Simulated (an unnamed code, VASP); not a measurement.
**Two plane-wave programs on CdTe**

Contents of INCAR:

```
SYSTEM = CdTe
  PREC = Accurate
  ENCUT = 520
  EDIFF = 1E-7
  ISMEAR = -1
  SIGMA = 0.05
  LREAL = .FALSE.
  LASPH = .TRUE.
  NELM = 80
  ALGO = Normal
  ISIF = 2
  LWAVE = .FALSE.
  LCHARG = .FALSE.
  GGA = PS
  NBANDS = 26
```

File KPOINTS:

```
Automatic mesh
0
G
  7 7 4
  0 0 0
```

File POSCAR:

```
CdTe
1.0
    4.7241386001      0.0000000000      0.0000000000
   -2.3620693001      4.0912240387      0.0000000000
    0.0000000000      0.0000000000      7.7515373323
Te Cd
2 2
Direct
    0.6666666667      0.3333333333      0.8746354400
    0.3333333333      0.6666666667      0.3746354400
    0.6666666667      0.3333333333      0.5003645600
    0.3333333333      0.6666666667      0.0003645600
```

Contents of input.yaml:

```yaml
crystal:
  lattice:
    - [4.7241386001, 0.0, 0.0]
    - [-2.3620693001, 4.0912240387, 0.0]
    - [0.0, 0.0, 7.7515373323]
  atoms:
    - { symbol: Te, position: [0.6666666667, 0.3333333333, 0.87463544] }
    - { symbol: Te, position: [0.3333333333, 0.6666666667, 0.37463544] }
    - { symbol: Cd, position: [0.6666666667, 0.3333333333, 0.50036456] }
    - { symbol: Cd, position: [0.3333333333, 0.6666666667, 0.00036456] }
hamiltonian:
  xc: pbesol
  pseudopotentials: { kind: paw }
kpoints:
  mp_grid: { grid: [7, 7, 4] }
scf:
  occupations: { method: fermi_dirac, width: 0.05 }
output:
  forces: true
  stress: true
  eigenvalues: true
```

Change from the starting cell: volume scaled by 1.06.

Alike in both runs: task single point; functional PBEsol; k mesh 7 × 7 × 4; occupations fermi-dirac, width 0.05 eV; no spin polarisation.

|  | VASP | unnamed code |
| --- | --- | --- |
| version | VASP 6.6.1 | unnamed code |
| potentials or method | VASP PAW PBE potentials, release 64 (Te, Cd) | unnamed-code PAW |
| plane-wave cutoff (eV) | 520 | 420 |
| valence electrons in the cell | 36 | 72 |

|  | VASP | unnamed code | unnamed code less VASP |
| --- | --- | --- | --- |
| gap on the k mesh at the Fermi level (eV) | 0.42 | 0.42 | +0.001 |
| least direct gap on the mesh (eV) | 0.42 | 0.42 | +0.001 |
| pressure (GPa) | -2.9 | -3.0 | -0.11 |
| rms of the force components (eV/Å) | 0.007 | 0.007 | +0.0001 |

Atom by atom the forces differ by 0.000 eV/Å (rms over components). The two sets of potentials don't hold the same shells in valence.

Caveats: spin-orbit coupling is left out, which moves the levels of the heavy elements; the PAW data sets were made with another functional, which shifts forces and pressure a little (VASP); odd divisions of the mesh miss points on the zone boundary, where band edges often lie, so the gap on the mesh can be too wide (unnamed code); the PAW data sets come from PBE, with cores solved anew for the run's functional, which leaves a small shift of forces and pressure (unnamed code).

Cost of the runs:

- unnamed code: 8.8 s of wall time on 1 thread of an Intel Xeon at 2.3 GHz, started by `dft run input.yaml --threads 1 --pin off --max-ram 3584MiB --backend cpu --events-out ev --progress --plain --runs-dir out`.

Each run was timed once on a host shared with other jobs, which can slow it. A run may also have computed things that aren't shown. The unnamed code was a development build. These times show the scale of the cost.
